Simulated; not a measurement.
# HgSe (F-43m) in the unnamed code: settings compared

Aim: see how the results for HgSe move with the level of theory and the settings. Levels: PBE+D4, BLYP+D3(BJ), PBE+D3(BJ), revPBE. Tasks: phonons, single point, ladder of functionals, band structure.

Program: the unnamed code. These are calculated values, not measurements. Logs are shortened: lines on timing, memory, paths and dates and some standing lists are left out, and cuts for length are marked.

**1. Starting point**

It takes space group F-43m (No. 216, cubic). The conventional cell has a = 6.078 Å, b = 6.078 Å, c = 6.078 Å, α = 90.00°, β = 90.00°, γ = 90.00°. Hg (site symmetry -43m) is surrounded by 4 Se at 2.63 Å. Se (site symmetry -43m) is surrounded by 4 Hg at 2.63 Å.

**2. Phonons, PBE+D4**

input.yaml reads:

```yaml
crystal:
  lattice:
    - [0.0, 3.039, 3.039]
    - [3.039, 0.0, 3.039]
    - [3.039, 3.039, 0.0]
  atoms:
    - { symbol: Hg, position: [0.0, 0.0, 0.0] }
    - { symbol: Se, position: [0.75, 0.75, 0.75] }
hamiltonian:
  xc: pbe
  pseudopotentials: { kind: paw, source: jth }
  dispersion: d4
kpoints:
  mp_grid: { grid: [6, 6, 6] }
scf:
  occupations: { method: cold, width: 0.1 }
phonons:
  method: dfpt
  qmesh: [2, 2, 2]
  temperatures: { t_max: 1000, t_step: 100 }
  qpath:
    path:
      - [[0.0, 0.0, 0.0], [0.5, 0.0, 0.5], [0.5, 0.25, 0.75], [0.375, 0.375, 0.75], [0.0, 0.0, 0.0], [0.5, 0.5, 0.5], [0.625, 0.25, 0.625], [0.5, 0.25, 0.75], [0.5, 0.5, 0.5], [0.375, 0.375, 0.75]]
      - [[0.625, 0.25, 0.625], [0.5, 0.0, 0.5]]
    npoints: 8
```

Potentials or basis: JTH PAW.

Launch:

```console
dft run input.yaml --threads 1 --pin off --max-ram 2560MiB --backend cpu --events-out ev --progress --plain --runs-dir out
```

Output:

```text
Warning: the checks of this Hg dataset prove no rule for summing its radial tables, as where they were carried onto another mesh than they were made on, and Gregory's rule is taken, under which a leading mesh point left out moves its sums only by what lay on the interval it spanned. That does not make them correct, and they differ from Quantum ESPRESSO's on this file; a re-export a fraction of a mesh step off can move them. hamiltonian.pseudopotentials.radial_quadrature: simpson_from_first_knot sums it by `pw.x`'s rule; on a PAW file no value gives `pw.x`'s numbers. What more to know: hamiltonian.pseudopotentials.radial_quadrature, in the input reference
Warning: the checks of this Se dataset prove no rule for summing its radial tables, as where they were carried onto another mesh than they were made on, and Gregory's rule is taken, under which a leading mesh point left out moves its sums only by what lay on the interval it spanned. That does not make them correct, and they differ from Quantum ESPRESSO's on this file; a re-export a fraction of a mesh step off can move them. hamiltonian.pseudopotentials.radial_quadrature: simpson_from_first_knot sums it by `pw.x`'s rule; on a PAW file no value gives `pw.x`'s numbers. What more to know: hamiltonian.pseudopotentials.radial_quadrature, in the input reference
Warning: phonons: the dynamical matrix that this run interpolates holds no multipole term above the dipole-dipole one, and a site of this crystal is no centre of inversion, so its interpolated transverse optical and acoustic branches and sound speeds can stay off near Gamma, and the density of states and the thermodynamics with them. What a run solves at a wave vector of phonons.qpoints, Gamma apart, where the deck admits one, is free of this, and under fd what a larger phonons.supercell samples
Warning: RAYON_NUM_THREADS=1 ignored (pool sized by the plan → 1); use --threads N
Engine: dft, aarch64-unknown-linux-gnu
Pseudopotentials: kind: paw
Pseudopotential: Hg, paw, valence charge 12, recommended cutoff 870 eV (normal), Hg.paw
Pseudopotential: Se, paw, valence charge 6, recommended cutoff 270 eV (normal), Se.paw
Functional definition: PBE
  parameter kappa = 0.804
  parameter beta = 0.06672455060314922
  exchange = pbe_x(kappa = kappa, mu = beta*pi^2/3)
  correlation = pbe_c(beta = beta)
Crystal: 2 atoms, lattice volume = 56.133 Å³
Basis set: ecut = 870 eV, 3287 PW (Γ), exchange–correlation on 108×108×108 points (8 copies of the dense FFT grid, shifted against one another)
Bands: 13, of which v1, the nominal top of the filled ones, is band 9 counted from 1 (8 counted from 0)
Symmetry: 24 space group operations
k-points: 16 of 216 (time reversal used)
Non-local potential: Hg, projectors of the file, l = 0: 2, l = 1: 2, l = 2: 2
Non-local potential: Se, projectors of the file, l = 0: 2, l = 1: 2
PAW form: soft (Blöchl's): semilocal exchange-correlation on the pseudo side does not see the compensation charge
PAW one-centre angular grid: Hg, 590 points (default); XC on 64 Gauss nodes
PAW one-centre angular grid: Se, 110 points (default); XC on 96 Gauss nodes
Initial density: superposition of atomic densities (chi_scale 0.1, normalization cell, long waves kept (reshape's long-wave potential 0.00 eV rms))
Initial wavefunctions: pseudopotential atomic-orbital guess
Functional: x = pbe(κ = 0.804, μ = 0.2195149727645171), c = pbe(β = 0.06672455060314922)
SCF iter   1: F=—  HF=-13529.000431 eV  |F-HF|=—  |Δ(HF+E_count)|=         —  Δρ=1.81e-2  dr2=2.22e-1  ethr=3.10e-3  ⟨swp⟩=9.6  Hψ=1840  notcnv=0
preconditioner: auto → none  [insulator: Δε(μ)=0.892 eV  Ē_g=11.190 eV  σ=0.100 eV  W_gap=0.66  n_scr=14 (ndim 8)  ℏωp=21.0 eV  f_vac=0.020  D(μ)=0.20/eV (n_scr^D=0)  ε∞_Penn≈4.5]
SCF iter   2: F=—  HF=-13528.958676 eV  |F-HF|=—  |Δ(HF+E_count)|=   4.18e-2  S|Δr|=    0.00e0  Δρ=9.71e-3  dr2=2.84e-2  ethr=1.23e-3  ⟨swp⟩=2.8  Hψ=507  notcnv=0
SCF iter   3: F=—  HF=-13528.955103 eV  |F-HF|=—  |Δ(HF+E_count)|=   3.57e-3  S|Δr|=    0.00e0  Δρ=4.53e-3  dr2=6.00e-3  ethr=1.58e-4  ⟨swp⟩=2.6  Hψ=339  notcnv=0
SCF iter   4: F=—  HF=-13528.955594 eV  |F-HF|=—  |Δ(HF+E_count)|=   4.92e-4  S|Δr|=    0.00e0  Δρ=1.29e-3  dr2=5.47e-4  ethr=3.33e-5  ⟨swp⟩=1.1  Hψ=209  notcnv=0
SCF iter   5: F=—  HF=-13528.955663 eV  |F-HF|=—  |Δ(HF+E_count)|=   6.86e-5  S|Δr|=    0.00e0  Δρ=2.04e-4  dr2=1.39e-5  ethr=3.04e-6  ⟨swp⟩=2.6  Hψ=322  notcnv=0
SCF iter   6: F=—  HF=-13528.955673 eV  |F-HF|=—  |Δ(HF+E_count)|=   1.00e-5  S|Δr|=    0.00e0  Δρ=3.06e-5  dr2=1.70e-7  ethr=7.75e-8  ⟨swp⟩=2.9  Hψ=338  notcnv=0
SCF iter   7: F=—  HF=-13528.955685 eV  |F-HF|=—  |Δ(HF+E_count)|=   1.18e-5  S|Δr|=    0.00e0  Δρ=3.63e-6  dr2=7.65e-9  ethr=9.44e-10  ⟨swp⟩=2.2  Hψ=343  notcnv=0
SCF iter   8: F=—  HF=-13528.955685 eV  |F-HF|=—  |Δ(HF+E_count)|=   3.06e-9  S|Δr|=    0.00e0  Δρ=1.11e-6  dr2=2.14e-10  ethr=4.25e-11  ⟨swp⟩=2.6  Hψ=406  notcnv=0
SCF iter   9: F=-13528.955685 eV  HF=-13528.955685 eV  |F-HF|=3.64e-12  |Δ(HF+E_count)|=  9.09e-11  S|Δr|=    0.00e0  Δρ=2.18e-7  dr2=6.49e-12  ethr=1.00e-12  ⟨swp⟩=6.4  Hψ=1427  notcnv=0
SCF 1 converged in 9 iterations: F = -13528.955685 eV  dr2 = 6.49e-12
Initial density: read from a saved state, or passed on in memory by an earlier SCF of this step, an earlier step, the calling program or the single point that the run made first
iter 1 solved again at ethr=1.42e-7 eV; its pass at ethr=3.10e-3 eV (dr2=2.55e-5 eV) is discarded
SCF iter   1: F=—  HF=-13528.955669 eV  |F-HF|=—  |Δ(HF+E_count)|=         —  Δρ=1.49e-6  dr2=5.29e-10  ethr=1.42e-7  ⟨swp⟩=4.1  Hψ=2650  notcnv=0
[... 20 lines left out ...]
NSCF: frozen V_eff on 16 k-points
NSCF: frozen V_eff on 30 k-points
DFPT response loops at q = (0, 0, 0) (fractional): preconditioner auto → Kerker (q_TF=auto, 2.257 Å⁻¹) (partly filled bands, converged f_vac=0.043); β = 1.00, the filter's whole step (`scf.mixing.beta` (0.50) is not read by the response loops under this deck's `scf.mixing.preconditioner`; to damp them name `kerker` or `kerker_dos`, under which they read `scf.mixing.beta`, and type it under 1.00, their step now; both keys bind the ground state too); Broyden in place of MSR1
NSCF: frozen V_eff on 136 k-points
DFPT response loops at q = (0, 0, -0.5) (fractional): mixed as the last ones told, above
NSCF: frozen V_eff on 92 k-points
DFPT response loops at q = (0, -0.5, -0.5) (fractional): mixed as the last ones told, above
SCF converged after 9 iterations
Stability not checked: this state was not tested for a lower state beside it, because cold or Methfessel-Paxton smearing, or corrected tetrahedra, fill the levels in a way that the test cannot read (fill_not_monotonic; see scf.lower_state_search)
Free energy (F): -13528.955685 eV
Harris-Foulkes:  -13528.955685 eV  (|F-HF|=3.64e-12)
Internal energy: -13528.955400 eV  (E = F + TS)
E sigma→0 (E₀):  -13528.955590 eV
Entropy (-TS):   -0.000284 eV (-0.142 meV/atom)
Fermi energy:    6.700236 eV
Step filling:    the computed levels leave a gap of 0.0000 eV = 0.0 smearing widths at the electron count; against every level under it full and every level over it empty, smearing changes F+E_penalty+E_count by -0.336 meV and its σ→0 estimate by -0.241 meV
--- Per-component energies (eV) ---
  E_band       = 11.748971
  E_kinetic    = 379.986033
  E_local      = -837.190256  (includes V_loc(G=0)·N_el)
  E_nonlocal   = 165.643019
  E_hartree    = 328.690291
  E_xc         = -259.936848
  E_vxc        = -204.572328  (∫ρ·V_xc dr)
  E_paw        = -12191.060354  (= ΣΔE_a)
  E_vpaw       = -149.498069  (= ΣTr[D̂ρ^β])
  E_aug_tail   = 0.000013  (compensation charges beyond the density's cutoff)
  E_ewald      = -1114.389882
  E_disp       = -0.697416  (pairwise vdW)
  E_smearing   = -0.000284  (= −TS)
  E_closure    = 0.000000  (closes the sum)
  Σ components = -13528.955685   (vs F -13528.955685, Δ=0.00e0)
--- Band table (eV; the first three rows and the last of 16) ---
  k-point 0: bands = ["-6.8122", "-0.5178", "-0.5178", "-0.5178", "0.2262", "0.2262", "5.7334", "6.6650", "6.6650", "6.6650", "12.1625", "12.1625", "12.1625"]
  k-point 1: bands = ["-6.6978", "-0.4662", "-0.4662", "-0.4596", "0.2241", "0.2241", "4.3611", "6.3972", "6.3972", "7.4943", "11.7857", "12.5185", "12.5185"]
  k-point 2: bands = ["-6.4584", "-0.3785", "-0.3785", "-0.1243", "0.2468", "0.2468", "2.4682", "5.9140", "5.9140", "7.8016", "12.6883", "12.9056", "12.9056"]
  k-point 15: bands = ["-6.1728", "-0.2565", "-0.0963", "0.0566", "0.2657", "0.7912", "1.4083", "4.0189", "4.2635", "10.0565", "10.8924", "13.9394", "14.4192"]
--- Phonons (Γ-DFPT): 2 representative perturbations + reference (Σ response iterations 6) ---
  ASR residual: 8.667e-5 → 0.000e0 eV/Å²; symmetrization residual: 1.061e-5 eV/Å²
  pairwise dispersion correction: d4 (s6 = 1.0, s8 = 0.95948085, s9 = 1.0, a1 = 0.38574991, a2_bohr = 4.80688534), with the weights of each atom's references fixed at the reference crystal's, and the forces and stress that the weights' published response gives there kept as a pressure on the atom's counted neighbours (hamiltonian.dispersion)
  ASR residual per site (eV/Å²): 8.67e-5 1.56e-5
  Γ frequencies (cm⁻¹): 0.00 0.00 0.00 139.39 139.39 139.39
--- Phonons (arbitrary-q DFPT): 3 irreducible q on the 2×2×2 mesh ---
  q = [0.0000, 0.0000, 0.0000] (star 1, of the zone-centre solve; hermiticity 5.24e-6, symmetrization 7.97e-12): -0.00 -0.00 -0.00 139.39 139.39 139.39
  q = [0.0000, 0.0000, -0.5000] (star 4, 2 solved perturbations on 68 of 216 k-point pairs; hermiticity 1.34e-6, symmetrization 5.08e-12): 8.91 8.91 89.31 161.94 161.94 189.85
  q = [0.0000, -0.5000, -0.5000] (star 3, 4 solved perturbations in 152 linear systems a pass and spin channel, the states on 46 of 216 k-point pairs; hermiticity 1.36e-6, symmetrization 6.39e-13): -17.17 -17.17 103.62 178.10 182.08 182.08
  sum rule: each row above includes the acoustic sum rule's correction from the zone centre's row sums; it moved no ω² by more than (0.34 cm⁻¹)²
  mesh force constants: q→R imaginary residual 5.35e-17; ASR residual 8.667e-5 → 0.000e0 eV/Å²; symmetrization residual 4.441e-15 eV/Å²
  interpolated dispersion: 82 rows × 6 modes
  density of states and harmonic sums: on the 18×18×18 q-mesh, interpolated from the force constants of a 2×2×2 supercell (no non-analytic term)
  largest difference from the sums on the solved wave vectors: F 1.84e-1 eV, S 2.46e-4 and C_V 6.28e-5 eV/K
  zero-point energy: 0.039072 eV/cell   skipped modes (ω ≤ 0): 95, of them read as no rigid motion or as one in doubt: 92 (3.961e-1 modes/cell left out, lowest -17.17 cm⁻¹)   left out of the sums: 6.61e-2 of the cell's modes: C_V's classical limit lies that fraction below 3 k_B per atom; for a crystal, a wire or a layer, F and S can be off by more, and a phonons.interpolated_qmesh denser along its periods is the remedy for the sampling
```

Run time: 98 s. Hardware: 1 thread of Arm Neoverse V2, shared host; peak memory 0.88 GiB.

Results:

* Free energy: -13528.9557 eV
* Band gap on the k mesh: none (metal or under the smearing width)
* Highest phonon frequency: 190 cm⁻¹

Phonon frequencies in cm⁻¹ (negative: imaginary):
```csv
q point,frequencies
"(0.000, 0.000, 0.000)",0 0 0 139 139 139
"(0.000, 0.000, -0.500)",9 9 89 162 162 190
"(0.000, -0.500, -0.500)",-17 -17 104 178 182 182
```

Caveat: some modes are imaginary; the q mesh is small, so phonon branches between its points and thermal values are rough; pairwise dispersion overbinds metals, which lowers pressure and volume; some levels weren't fully converged. The run has no spin-orbit coupling, so splittings on Hg are missing.

(Continued in part 2 of 2.)
